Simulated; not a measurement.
# Te2W: properties of a relaxed candidate

The task, for Te2W: see whether it has a gap, which orbitals make up the states near it and how charge is shared, tighten the relaxation and compute its phonons.

Method: DFT PBE, scalar-relativistic, plane waves, PAW.

1 further run of the same task is left out (set aside as unsound or not needed).

**1. The structure to begin with**

The structure is hexagonal, space group P-6m2 (No. 187). The conventional cell has a = 3.558 Å, b = 3.558 Å, c = 17.371 Å, α = 90.00°, β = 90.00°, γ = 120.00°. Te (site symmetry 3m) is surrounded by 3 W at 2.74 Å. W (site symmetry -6m2) has 6 Te at 2.74 Å as nearest neighbours.

As a file:

```
CELL_PARAMETERS angstrom
3.55816 0.00000 0.00000
-1.77908 3.08145 0.00000
0.00000 0.00000 17.37136
ATOMIC_POSITIONS crystal
Te 0.33333 0.66667 0.89558
Te 0.33333 0.66667 0.10442
W 0.00000 0.00000 0.00000
```

At a tolerance of 0.02 Å it has space group P-6m2 (No. 187); it has 63.49 Å³/atom, an uncorrected energy of -0.06 eV/atom over the elements.

**2. Bands, states and charges**

Contents of input.yaml:

```yaml
crystal:
  lattice:
    - [3.5581569231, -2.9e-09, 0.0]
    - [-1.7790784591, 3.0814542875, 0.0]
    - [0.0, 0.0, 17.3713568448]
  atoms:
    - { symbol: Te, position: [0.3333333333, 0.6666666667, 0.8955827715] }
    - { symbol: Te, position: [0.3333333333, 0.6666666667, 0.1044172285] }
    - { symbol: W, position: [0.0, 0.0, 0.0] }
basis:
  ecutwfc: 420
kpoints:
  mp_grid: { grid: [12, 12, 2] }
  band_path:
    path:
      - [[0.0, 0.0, 0.0], [0.5, 0.0, 0.0], [0.33333333, 0.33333333, 0.0], [0.0, 0.0, 0.0], [0.0, 0.0, 0.5], [0.5, 0.0, 0.5], [0.33333333, 0.33333333, 0.5], [0.0, 0.0, 0.5]]
      - [[0.5, 0.0, 0.5], [0.5, 0.0, 0.0]]
      - [[0.33333333, 0.33333333, 0.5], [0.33333333, 0.33333333, 0.0]]
    npoints: 14
hamiltonian:
  xc: pbe
scf:
  occupations: { method: gaussian, width: 0.02 }
  n_extra_bands: 7
output:
  forces: true
  stress: true
  eigenvalues: true
  populations: true
  dos: { projected: true, de: 0.02, nscf_kmesh: { grid: [18, 18, 3] } }
  bader: true
```

Started as:

```sh
> dft run input.yaml --threads 1 --pin off --max-ram 2560MiB --backend cpu --events-out ev --progress --plain --runs-dir out
```

What it wrote:

```text
Warning: RAYON_NUM_THREADS=1 ignored (pool sized by the plan → 1); use --threads N
scf.n_extra_bands = 7 over 23 filled bands (N_el = 46.0): the run solves 30 bands
Engine: dft, x86_64-unknown-linux-gnu
Pseudopotentials: kind: paw
Pseudopotential: Te, paw, valence charge 16, recommended cutoff 420 eV (normal), Te.paw
Pseudopotential: W, paw, valence charge 14, recommended cutoff 420 eV (normal), W.paw
Functional definition: PBE
  parameter kappa = 0.804
  parameter beta = 0.06672455060314922
  exchange = pbe_x(kappa = kappa, mu = beta*pi^2/3)
  correlation = pbe_c(beta = beta)
Crystal: 3 atoms, lattice volume = 190.465 Å³
Basis set: ecut = 420 eV, 3665 PW (Γ), exchange–correlation on 48×48×240 points (8 copies of the dense FFT grid, shifted against one another)
Bands: 30, of which v1, the nominal top of the filled ones, is band 23 counted from 1 (22 counted from 0)
Symmetry: 12 space group operations
Space group: P-6m2 (ITA 187), of the structure as read, at distance tolerance 5.8e-5 Å
k-points: 38 of 288 (time reversal used)
Non-local potential: Te, projectors of the file, l = 0: 2, l = 1: 2, l = 2: 2, l = 3: 2
Non-local potential: W, projectors of the file, l = 0: 3, l = 1: 2, l = 2: 2, l = 3: 1
PAW form: soft (Blöchl's): semilocal exchange-correlation on the pseudo side does not see the compensation charge
PAW one-centre angular grid: Te, 590 points (default); XC on 64 Gauss nodes
PAW one-centre angular grid: W, 590 points (default); XC on 64 Gauss nodes
Initial density: superposition of atomic densities (neutral atoms: chi_scale 0, normalization atom), corrected by the library's trained network
Initial wavefunctions: pseudopotential atomic-orbital guess
Functional: x = pbe(κ = 0.804, μ = 0.2195149727645171), c = pbe(β = 0.06672455060314922)
SCF iter   1: F=—  HF=-24344.926062 eV  |F-HF|=—  |Δ(HF+E_count)|=         —  Δρ=2.81e-3  dr2=6.98e-3  ethr=1.77e-3  ⟨swp⟩=10.0  Hψ=6041  notcnv=0  defer=1
preconditioner: auto → Resta (q_TF=auto, 2.153 Å⁻¹)  ε∞=2.9  [insulator: Δε(μ)=1.076 eV  Ē_g=8.343 eV  σ=0.020 eV  W_gap=1.00  n_scr=28 (ndim 8)  ℏωp=11.4 eV  f_vac=0.578  D(μ)=0.00/eV (n_scr^D=0)  ε∞_Penn≈2.9  vacuum switching on, ρ_ref=5.0e-3 e/Å³]
SCF iter   2: F=—  HF=-24344.931081 eV  |F-HF|=—  |Δ(HF+E_count)|=   5.02e-3  Δρ=1.52e-3  dr2=2.33e-3  ethr=1.52e-5  ⟨swp⟩=2.3  Hψ=2479  notcnv=0  defer=81
SCF iter   3: F=—  HF=-24344.934060 eV  |F-HF|=—  |Δ(HF+E_count)|=   2.98e-3  Δρ=6.34e-4  dr2=3.47e-3  ethr=5.06e-6  ⟨swp⟩=2.3  Hψ=1594  notcnv=0  defer=81
SCF iter   4: F=—  HF=-24344.933659 eV  |F-HF|=—  |Δ(HF+E_count)|=   4.01e-4  Δρ=1.34e-4  dr2=4.17e-5  ethr=5.06e-6  ⟨swp⟩=2.0  Hψ=1399  notcnv=0  defer=81
SCF iter   5: F=—  HF=-24344.933722 eV  |F-HF|=—  |Δ(HF+E_count)|=   6.31e-5  Δρ=5.65e-5  dr2=7.91e-6  ethr=9.06e-8  ⟨swp⟩=3.0  Hψ=2055  notcnv=0  defer=81
SCF iter   6: F=—  HF=-24344.933726 eV  |F-HF|=—  |Δ(HF+E_count)|=   4.11e-6  Δρ=1.63e-5  dr2=1.07e-6  ethr=1.72e-8  ⟨swp⟩=2.0  Hψ=1388  notcnv=0  defer=81
SCF iter   7: F=-24344.933726 eV  HF=-24344.933726 eV  |F-HF|=2.31e-8  |Δ(HF+E_count)|=   4.99e-7  Δρ=3.79e-6  dr2=2.58e-8  ethr=2.17e-10  ⟨swp⟩=11.7  Hψ=5599  notcnv=0
SCF 1 converged in 7 iterations: F = -24344.933726 eV  dr2 = 2.58e-8
NSCF: frozen V_eff on 129 k-points
NSCF: frozen V_eff on 74 k-points
SCF converged after 7 iterations
Free energy (F): -24344.933726 eV
Harris-Foulkes:  -24344.933726 eV  (|F-HF|=2.31e-8)
Internal energy: -24344.933726 eV  (E = F + TS)
E sigma→0 (E₀):  -24344.933726 eV
Fermi energy:    2.754396 eV
--- Per-component energies (eV) ---
  E_band       = -1088.037734
  E_kinetic    = 811.682881
  E_local      = -26420.800884  (includes V_loc(G=0)·N_el)
  E_nonlocal   = -618.346760
  E_hartree    = 13236.479656
  E_xc         = -515.120604
  E_vxc        = -446.628305  (∫ρ·V_xc dr)
  E_paw        = -17888.441483  (= ΣΔE_a)
  E_vpaw       = -886.885881  (= ΣTr[D̂ρ^β])
  E_aug_tail   = -0.000444  (compensation charges beyond the density's cutoff)
  E_ewald      = 7049.613912
  E_smearing   = -0.000000  (= −TS)
  E_closure    = 0.000000  (closes the sum)
  Σ components = -24344.933726   (vs F -24344.933726, Δ=0.00e0)
--- Forces (eV/Å), atoms counted from 1 ---
  atom   1  Te    -0.00000000    -0.00000000     0.00061977
  atom   2  Te    -0.00000000    -0.00000000    -0.00061977
  atom   3  W      0.00000000     0.00000000    -0.00000000
  max |Σ_I F_I| component: 2.31e-17 eV/Å
--- Stress (GPa, compression-positive) ---
       -0.000794      -0.000000       0.000000
       -0.000000      -0.000794       0.000000
        0.000000       0.000000      -0.002049
  P = ⅓ Tr σ = -0.0012 GPa (-0.012 kbar)
--- Band table (eV; the first three rows and the last of 38) ---
  k-point 0: bands = ["-71.6687", "-35.9155", "-35.9016", "-35.9016", "-34.3943", "-34.3943", "-34.3838", "-34.3838", "-34.3328", "-34.3328", "-34.3217", "-34.3212", "-34.3212", "-34.3130", "-10.7594", "-9.6023", "-3.3372", "0.2536", "0.4071", "0.4071", "1.3114", "1.3114", "1.7119", "5.2546", "5.2546", "5.5195", "5.5195", "6.0679", "6.6408", "7.3159"]
  k-point 1: bands = ["-71.6687", "-35.9155", "-35.9016", "-35.9016", "-34.3943", "-34.3943", "-34.3838", "-34.3838", "-34.3328", "-34.3328", "-34.3217", "-34.3212", "-34.3212", "-34.3130", "-10.7594", "-9.6023", "-3.3373", "0.2536", "0.4071", "0.4071", "1.3114", "1.3114", "1.7119", "5.2546", "5.2546", "5.5195", "5.5195", "6.1737", "6.3876", "7.7528"]
  k-point 2: bands = ["-71.6685", "-35.9166", "-35.9071", "-35.9033", "-34.3931", "-34.3931", "-34.3844", "-34.3830", "-34.3329", "-34.3317", "-34.3236", "-34.3206", "-34.3195", "-34.3123", "-10.6601", "-9.5378", "-3.2224", "0.1034", "0.1416", "0.4884", "1.1670", "1.3223", "1.7012", "4.9091", "4.9496", "5.3230", "5.3722", "6.2981", "6.7621", "7.5748"]
  k-point 37: bands = ["-71.6654", "-35.9683", "-35.9564", "-35.9340", "-34.3843", "-34.3832", "-34.3813", "-34.3709", "-34.3386", "-34.3380", "-34.3113", "-34.3060", "-34.3058", "-34.3021", "-8.3481", "-8.0991", "-2.7457", "-2.4736", "-1.8180", "-0.9717", "-0.9551", "0.3335", "2.2234", "3.2854", "4.2984", "5.0373", "6.4439", "6.6496", "7.1419", "9.2975"]
--- Löwdin populations: 3 sites ---
  site symbol       q [e]
     0     Te     15.9446
     1     Te     15.9446
     2      W     13.8714
  spilling = 0.005207 (of n_electrons = 46.000000)
--- Bader charges: 3 sites ---
  site symbol  charge [e]  shift [e]
     0     Te     -0.3335     0.0001
     1     Te     -0.3335     0.0001
     2      W      0.6669     0.0003
  estimated error of the sums over rays = 5.0e-4 e
```

Wall time 56 s (1 thread of Intel Xeon 6975P-C (Granite Rapids), shared host); peak memory 0.72 GiB.

By site:

```csv
atom,Löwdin electrons,Bader charge (e),Bader volume (Å³)
Te1,15.94,-0.33,34.0
Te2,15.94,-0.33,34.0
W3,13.87,+0.67,17.4
```

The Löwdin counts miss 0.24 of the 46 electrons, which the atomic orbitals do not span, so they are no charges.

From bands.tsv, the levels nearest the gap at the path's corners, in eV from the valence-band top:

| point | band 20 | band 21 | band 22 | band 23 | band 24 | band 25 | band 26 | band 27 |
| --- | --- | --- | --- | --- | --- | --- | --- | --- |
| Γ | -1.82 | -0.91 | -0.91 | -0.51 | 3.03 | 3.03 | 3.30 | 3.30 |
| M | -2.45 | -1.81 | -0.97 | -0.55 | 1.71 | 2.03 | 2.90 | 3.41 |
| K | -3.19 | -3.18 | -1.89 | 0.00 | 1.06 | 2.08 | 2.81 | 4.22 |
| Γ | -1.82 | -0.91 | -0.91 | -0.51 | 3.03 | 3.03 | 3.30 | 3.30 |
| A | -1.82 | -0.91 | -0.91 | -0.51 | 3.03 | 3.03 | 3.30 | 3.30 |
| L | -2.45 | -1.81 | -0.97 | -0.55 | 1.71 | 2.03 | 2.90 | 3.41 |
| H | -3.19 | -3.18 | -1.89 | 0.00 | 1.06 | 2.08 | 2.81 | 4.22 |
| A | -1.82 | -0.91 | -0.91 | -0.51 | 3.03 | 3.03 | 3.30 | 3.30 |
| L | -2.45 | -1.81 | -0.97 | -0.55 | 1.71 | 2.03 | 2.90 | 3.41 |
| M | -2.45 | -1.81 | -0.97 | -0.55 | 1.71 | 2.03 | 2.90 | 3.41 |
| H | -3.19 | -3.18 | -1.89 | 0.00 | 1.06 | 2.08 | 2.81 | 4.22 |
| K | -3.19 | -3.18 | -1.89 | 0.00 | 1.06 | 2.08 | 2.81 | 4.22 |

Highest filled and lowest empty level along the path:

```
distance (1/Å)  highest filled (eV)  lowest empty (eV)
          0.00                -0.51               3.03
          0.29                -0.58               2.15
          0.58                -1.02               1.56
          0.87                -0.60               1.73
          1.10                -0.48               1.72
          1.27                -0.35               1.63
          1.44                -0.17               1.31
          1.61                 0.00               1.06
          1.94                -0.44               1.55
          2.28                -0.69               1.52
          2.62                -0.52               2.69
          2.81                -0.51               3.03
          2.86                -0.51               3.03
          2.91                -0.51               3.03
          2.97                -0.51               3.03
          3.26                -0.58               2.15
          3.55                -1.02               1.56
          3.84                -0.60               1.73
          4.07                -0.48               1.72
          4.24                -0.35               1.63
          4.41                -0.17               1.31
          4.57                 0.00               1.06
          4.91                -0.44               1.55
          5.25                -0.69               1.52
          5.58                -0.52               2.69
          5.76                -0.55               1.71
          5.82                -0.55               1.71
          5.87                -0.55               1.71
          5.92                -0.55               1.71
          5.96                 0.00               1.06
          6.01                 0.00               1.06
          6.06                 0.00               1.06
          6.11                 0.00               1.06
```

States per cell in windows of 1 eV, from dos.tsv and pdos.tsv (zero at the valence-band top):

```
from  to  total  Te 5p  W 6s  W 5d
  -5  -4   1.96   1.31  0.07  0.47
  -4  -3   2.56   1.63  0.09  0.65
  -3  -2   2.46   1.39  0.02  0.98
  -2  -1   3.51   2.06  0.02  1.27
  -1   0   2.32   0.83  0.03  1.38
   0   1   0.00   0.00  0.00  0.00
   1   2   2.74   0.63  0.09  1.89
   2   3   2.90   1.13  0.04  1.46
   3   4   2.57   1.14  0.22  0.85
   4   5   1.73   0.29  0.30  0.19
```

The solved bands begin to run out at 5.1 eV, so nothing above is shown.

Below -5 eV lie 33 or so more states.

**3. Variant: occupations.method cold, occupations.width 0.2, dr2_threshold 1.0e-11**

Contents of input.yaml:

```yaml
crystal:
  lattice:
    - [3.5581569231, -2.9e-09, 0.0]
    - [-1.7790784591, 3.0814542875, 0.0]
    - [0.0, 0.0, 17.3713568448]
  atoms:
    - { symbol: Te, position: [0.3333333333, 0.6666666667, 0.8955827715] }
    - { symbol: Te, position: [0.3333333333, 0.6666666667, 0.1044172285] }
    - { symbol: W, position: [0.0, 0.0, 0.0] }
basis:
  ecutwfc: 420
kpoints:
  mp_grid: { grid: [12, 12, 2] }
hamiltonian:
  xc: pbe
scf:
  occupations: { method: cold, width: 0.2 }
  convergence: { dr2_threshold: 1.0e-11 }
output:
  forces: true
  eigenvalues: true
  stress: true
```

Started as:

```sh
> dft run input.yaml --threads 1 --pin off --max-ram 2560MiB --backend cpu --events-out ev --progress --plain --runs-dir out
```

What it wrote:

```text
Warning: RAYON_NUM_THREADS=1 ignored (pool sized by the plan → 1); use --threads N
Engine: dft, x86_64-unknown-linux-gnu
Pseudopotentials: kind: paw
Pseudopotential: Te, paw, valence charge 16, recommended cutoff 420 eV (normal), Te.paw
Pseudopotential: W, paw, valence charge 14, recommended cutoff 420 eV (normal), W.paw
Functional definition: PBE
  parameter kappa = 0.804
  parameter beta = 0.06672455060314922
  exchange = pbe_x(kappa = kappa, mu = beta*pi^2/3)
  correlation = pbe_c(beta = beta)
Crystal: 3 atoms, lattice volume = 190.465 Å³
Basis set: ecut = 420 eV, 3665 PW (Γ), exchange–correlation on 48×48×240 points (8 copies of the dense FFT grid, shifted against one another)
Bands: 28, of which v1, the nominal top of the filled ones, is band 23 counted from 1 (22 counted from 0)
Symmetry: 12 space group operations
Space group: P-6m2 (ITA 187), of the structure as read, at distance tolerance 5.8e-5 Å
k-points: 38 of 288 (time reversal used)
Non-local potential: Te, projectors of the file, l = 0: 2, l = 1: 2, l = 2: 2, l = 3: 2
Non-local potential: W, projectors of the file, l = 0: 3, l = 1: 2, l = 2: 2, l = 3: 1
PAW form: soft (Blöchl's): semilocal exchange-correlation on the pseudo side does not see the compensation charge
PAW one-centre angular grid: Te, 590 points (default); XC on 64 Gauss nodes
PAW one-centre angular grid: W, 590 points (default); XC on 64 Gauss nodes
Initial density: superposition of atomic densities (neutral atoms: chi_scale 0, normalization atom), corrected by the library's trained network
Initial wavefunctions: pseudopotential atomic-orbital guess
Functional: x = pbe(κ = 0.804, μ = 0.2195149727645171), c = pbe(β = 0.06672455060314922)
SCF iter   1: F=—  HF=-24344.925924 eV  |F-HF|=—  |Δ(HF+E_count)|=         —  Δρ=2.81e-3  dr2=7.01e-3  ethr=1.77e-3  ⟨swp⟩=8.3  Hψ=5190  notcnv=0
preconditioner: auto → Resta (q_TF=auto, 2.153 Å⁻¹)  ε∞=3.3  [insulator: Δε(μ)=1.076 eV  Ē_g=7.467 eV  σ=0.200 eV  W_gap=1.00  n_scr=28 (ndim 8)  ℏωp=11.4 eV  f_vac=0.578  D(μ)=0.00/eV (n_scr^D=0)  ε∞_Penn≈3.3  vacuum switching on, ρ_ref=4.0e-3 e/Å³]
SCF iter   2: F=—  HF=-24344.930991 eV  |F-HF|=—  |Δ(HF+E_count)|=   5.07e-3  S|Δr|=   5.47e-5  Δρ=1.53e-3  dr2=2.21e-3  ethr=1.52e-5  ⟨swp⟩=2.1  Hψ=2130  notcnv=0
SCF iter   3: F=—  HF=-24344.933632 eV  |F-HF|=—  |Δ(HF+E_count)|=   2.64e-3  S|Δr|=   2.42e-5  Δρ=2.00e-4  dr2=2.62e-4  ethr=4.81e-6  ⟨swp⟩=2.0  Hψ=1381  notcnv=0
SCF iter   4: F=—  HF=-24344.933634 eV  |F-HF|=—  |Δ(HF+E_count)|=   3.87e-6  S|Δr|=   1.55e-5  Δρ=1.53e-4  dr2=1.39e-4  ethr=5.69e-7  ⟨swp⟩=2.7  Hψ=1770  notcnv=0
SCF iter   5: F=—  HF=-24344.933622 eV  |F-HF|=—  |Δ(HF+E_count)|=   1.34e-5  S|Δr|=   8.20e-6  Δρ=4.22e-5  dr2=7.11e-6  ethr=3.03e-7  ⟨swp⟩=2.0  Hψ=1126  notcnv=0
SCF iter   6: F=—  HF=-24344.933645 eV  |F-HF|=—  |Δ(HF+E_count)|=   2.39e-5  S|Δr|=   2.50e-7  Δρ=1.63e-5  dr2=1.28e-6  ethr=1.55e-8  ⟨swp⟩=2.0  Hψ=1352  notcnv=0
SCF iter   7: F=—  HF=-24344.933672 eV  |F-HF|=—  |Δ(HF+E_count)|=   2.68e-5  S|Δr|=   9.86e-7  Δρ=3.81e-6  dr2=8.96e-8  ethr=2.77e-9  ⟨swp⟩=2.0  Hψ=1311  notcnv=0
SCF iter   8: F=—  HF=-24344.933672 eV  |F-HF|=—  |Δ(HF+E_count)|=   2.99e-8  S|Δr|=   2.47e-7  Δρ=7.31e-7  dr2=2.13e-9  ethr=1.95e-10  ⟨swp⟩=2.1  Hψ=1390  notcnv=0
SCF iter   9: F=—  HF=-24344.933672 eV  |F-HF|=—  |Δ(HF+E_count)|=   2.68e-9  S|Δr|=   3.75e-8  Δρ=1.63e-7  dr2=8.17e-11  ethr=4.63e-12  ⟨swp⟩=2.7  Hψ=1970  notcnv=0
SCF iter  10: F=-24344.933672 eV  HF=-24344.933672 eV  |F-HF|=6.55e-11  |Δ(HF+E_count)|=  1.02e-10  S|Δr|=   3.63e-9  Δρ=4.02e-8  dr2=3.02e-12  ethr=1.00e-12  ⟨swp⟩=12.1  Hψ=6463  notcnv=0
Mixer restart at iter 10: flushing history
SCF iter  11: F=—  HF=-24344.933726 eV  |F-HF|=—  |Δ(HF+E_count)|=         —  Δρ=3.67e-7  dr2=3.09e-9  ethr=1.00e-12  ⟨swp⟩=1.3  Hψ=1059  notcnv=0
SCF iter  12: F=—  HF=-24344.933726 eV  |F-HF|=—  |Δ(HF+E_count)|=   2.76e-9  S|Δr|=  6.61e-10  Δρ=9.86e-7  dr2=7.65e-9  ethr=1.00e-12  ⟨swp⟩=3.0  Hψ=2094  notcnv=0  recentre
SCF iter  13: F=—  HF=-24344.933726 eV  |F-HF|=—  |Δ(HF+E_count)|=   1.64e-9  S|Δr|=  6.53e-10  Δρ=3.76e-7  dr2=1.30e-9  ethr=1.00e-12  ⟨swp⟩=3.0  Hψ=2100  notcnv=0
SCF iter  14: F=—  HF=-24344.933726 eV  |F-HF|=—  |Δ(HF+E_count)|=   3.24e-9  S|Δr|=  1.73e-10  Δρ=5.77e-8  dr2=1.72e-11  ethr=1.00e-12  ⟨swp⟩=2.2  Hψ=1313  notcnv=0
SCF iter  15: F=-24344.933726 eV  HF=-24344.933726 eV  |F-HF|=3.64e-11  |Δ(HF+E_count)|=  7.28e-12  S|Δr|=  4.33e-12  Δρ=2.37e-8  dr2=1.87e-12  ethr=1.00e-12  ⟨swp⟩=7.2  Hψ=4732  notcnv=0
SCF 1 converged in 15 iterations: F = -24344.933726 eV  dr2 = 1.87e-12
SCF converged after 15 iterations
Stability not checked: this state was not tested for a lower state beside it, because cold or Methfessel-Paxton smearing, or corrected tetrahedra, fill the levels in a way that the test cannot read (fill_not_monotonic; see scf.lower_state_search)
Free energy (F): -24344.933726 eV
F+E_penalty+E_count: -24344.933726 eV  (lagrangian_ev)
Harris-Foulkes:  -24344.933726 eV  (|F-HF|=3.64e-11)
Internal energy: -24344.933726 eV  (E = F + TS)
E sigma→0 (E₀):  -24344.933726 eV
Entropy (-TS):   0.000000 eV (0.000 meV/atom)
Fermi energy:    2.856812 eV
Smearing:        width narrowed from 0.2000 eV (input) to 0.1510 eV after iteration 10, whose occupations did not sum to the number of electrons (Fermi level in a gap)
Step filling:    the computed levels leave a gap of 1.0620 eV = 7.0 smearing widths at the electron count; against every level under it full and every level over it empty, smearing changes F+E_penalty+E_count by +5.90e-8 meV and its σ→0 estimate by -3.37e-6 meV
--- Per-component energies (eV) ---
  E_band       = -1088.028091
  E_kinetic    = 811.682383
  E_local      = -26420.792274  (includes V_loc(G=0)·N_el)
  E_nonlocal   = -618.346903
  E_hartree    = 13236.471474
  E_xc         = -515.120452
  E_vxc        = -446.628119  (∫ρ·V_xc dr)
  E_paw        = -17888.441423  (= ΣΔE_a)
  E_vpaw       = -886.885736  (= ΣTr[D̂ρ^β])
  E_aug_tail   = -0.000444  (compensation charges beyond the density's cutoff)
  E_ewald      = 7049.613912
  E_smearing   = 0.000000  (= −TS)
  E_closure    = 0.000000  (closes the sum)
  E_count      = -0.000000  (occupations off the electron count; not in F)
  Σ components = -24344.933726   (vs F -24344.933726, Δ=0.00e0)
--- Forces (eV/Å), atoms counted from 1 ---
  atom   1  Te    -0.00000000     0.00000000     0.00062259
  atom   2  Te    -0.00000000     0.00000000    -0.00062259
  atom   3  W     -0.00000000     0.00000000    -0.00000000
  max |Σ_I F_I| component: 3.70e-17 eV/Å
--- Stress (GPa, compression-positive) ---
       -0.000755      -0.000000       0.000000
       -0.000000      -0.000755       0.000000
        0.000000       0.000000      -0.001981
  P = ⅓ Tr σ = -0.0012 GPa (-0.012 kbar)
--- Band table (eV; the first three rows and the last of 38) ---
  k-point 0: bands = ["-71.6685", "-35.9153", "-35.9014", "-35.9014", "-34.3941", "-34.3941", "-34.3836", "-34.3836", "-34.3326", "-34.3326", "-34.3215", "-34.3210", "-34.3210", "-34.3128", "-10.7592", "-9.6021", "-3.3371", "0.2538", "0.4074", "0.4074", "1.3116", "1.3116", "1.7121", "5.2548", "5.2548", "5.5197", "5.5197", "6.0684"]
  k-point 1: bands = ["-71.6685", "-35.9153", "-35.9014", "-35.9014", "-34.3941", "-34.3941", "-34.3836", "-34.3836", "-34.3326", "-34.3326", "-34.3215", "-34.3210", "-34.3210", "-34.3128", "-10.7592", "-9.6021", "-3.3371", "0.2538", "0.4074", "0.4074", "1.3116", "1.3116", "1.7121", "5.2548", "5.2548", "5.5197", "5.5197", "6.1738"]
  k-point 2: bands = ["-71.6683", "-35.9164", "-35.9069", "-35.9031", "-34.3929", "-34.3929", "-34.3842", "-34.3828", "-34.3327", "-34.3315", "-34.3234", "-34.3204", "-34.3193", "-34.3121", "-10.6598", "-9.5376", "-3.2222", "0.1035", "0.1418", "0.4886", "1.1673", "1.3225", "1.7014", "4.9093", "4.9498", "5.3232", "5.3724", "6.2986"]
  k-point 37: bands = ["-71.6652", "-35.9681", "-35.9562", "-35.9338", "-34.3841", "-34.3830", "-34.3811", "-34.3707", "-34.3384", "-34.3378", "-34.3111", "-34.3057", "-34.3056", "-34.3019", "-8.3479", "-8.0989", "-2.7454", "-2.4734", "-1.8178", "-0.9715", "-0.9549", "0.3337", "2.2236", "3.2856", "4.2986", "5.0375", "6.4441", "6.6498"]
```

Wall time 14 s (1 thread of Intel Xeon 6975P-C (Granite Rapids), shared host); peak memory 0.49 GiB.

```csv
run,ending,energy change,pressure (GPa),gap (eV),force (eV/Å),cycles,time
step 2,converged,0,0.0,1.06,0.00,7,56 s
variant,converged,0.0 meV/atom (σ→0),0.0,1.06,0.00,15,14 s
```

Changing the smearing and convergence setting leaves the energy as it was (0.0 meV/atom).

(Part 1 of 3 ends here.)
